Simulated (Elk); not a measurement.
**BaS under changes of volume**

One of the cells (33.228 Å³/atom); the others are scaled copies at fixed shape and fractional positions:

```
Ba S
1.0
     0.00000    3.21490    3.21490
     3.21490    0.00000    3.21490
     3.21490    3.21490    0.00000
Ba S
1 1
Direct
  0.00000 0.00000 0.00000
  0.50000 0.50000 0.50000
```

| Item | Value |
| --- | --- |
| Program | Elk 11.2.3 (patched build) |
| Functional | PBEsol |
| Potentials or basis | APW+lo converged |
| rgkmax | 10 |
| k mesh | 7 × 7 × 7 |
| Occupations | fermi-dirac, width 0.05 eV |
| Spin | no spin polarisation |

```csv
volume (Å³/atom),energy over the lowest point (meV/atom),gap on the mesh (eV)
30.622,?,?
31.273,0.85,2.07
31.925,0.00,2.11
33.228,9.18,2.17
33.879,18.45,2.20
34.531,30.40,2.22
```

Q: What does the run at 30.622 Å³/atom give?

A: Energy over the lowest point 5.90 meV/atom; gap on the mesh 2.03 eV.

Worked out: A Birch-Murnaghan fit of order 3 (a polynomial in V^(-2/3)) to the other rows has its minimum at 31.74 Å³/atom with B0 = V·E''(V) = 47 GPa and B' = 4.5. It gives 5.92 meV/atom at 30.622 Å³/atom, against the run's 5.90. A straight line through the other rows of the gap, of slope 1.52 eV per unit of ln V, extrapolates to 2.04 eV, against the run's 2.03.

Energies are extrapolated to zero smearing.

Caveats: spin-orbit coupling is left out, which moves the levels of the heavy elements; an odd mesh through Γ misses points on the zone boundary, where band edges often lie.

Timing: 6 timed runs behind this (PBEsol equation of state; inputs of 2 atoms) needed 20 to 23 s of wall time each (median 22 s), on 4 threads of Arm Neoverse V2. Launch command: `OMP_NUM_THREADS=4 elk`. The hosts were shared with other jobs, which can slow a run.
